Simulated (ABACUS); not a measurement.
Input of an ABACUS 3.10.1 run:

INPUT

```
INPUT_PARAMETERS
suffix              ZrP
calculation         scf
basis_type          pw
pseudo_dir          ./
symmetry            1
dft_functional      pbesol
ecutwfc             66
pseudo_rcut         7
nspin               1
nbands              41
ks_solver           dav
smearing_method     fd
smearing_sigma      0.00367493
scf_thr             1e-08
scf_nmax            100
mixing_type         broyden
mixing_beta         0.7
cal_force           1
cal_stress          1
out_chg             1
out_pot             2
out_elf             1
```

STRU

```
ATOMIC_SPECIES
Zr 91.2240 Zr.upf
P 30.9738 P.upf

LATTICE_CONSTANT
1.8897261246

LATTICE_VECTORS
3.7087088532 0.0000000000 0.0000000000
-1.8543544266 3.2118360821 0.0000000000
0.0000000000 0.0000000000 12.5677803300

ATOMIC_POSITIONS
Direct

Zr
0.0
4
0.3333333333 0.6666666667 0.1158499800 1 1 1
0.6666666667 0.3333333333 0.6158499800 1 1 1
0.6666666667 0.3333333333 0.8841500200 1 1 1
0.3333333333 0.6666666667 0.3841500200 1 1 1

P
0.0
4
0.0000000000 0.0000000000 0.0000000000 1 1 1
0.0000000000 0.0000000000 0.5000000000 1 1 1
0.3333333333 0.6666666667 0.7500000000 1 1 1
0.6666666667 0.3333333333 0.2500000000 1 1 1
```

File KPT:

```
K_POINTS
0
Gamma
8 8 2 0 0 0
```

Potentials or basis: PseudoDojo NC SR 0.4.1 PBEsol standard, plane waves.

Run with:

```sh
$ OMP_NUM_THREADS=1 mpirun -np 4 abacus > log
```

(1) Predict the largest force.

(2) What does it give for the band gap on the k mesh?

(3) What does it give for the pressure?

Results:

(1) 0.126 eV/Å.

(2) none (metal or under the smearing width).

(3) -4.3 GPa.

Caveat: there are fewer bands than atomic start orbitals, so a level may be missed at k points of high symmetry.

Run time: the PBEsol single point behind this (8 atoms in its input) took 47 s on 4 MPI ranks of Intel Xeon 6975P-C (Granite Rapids). The host was shared, so the time is rough.
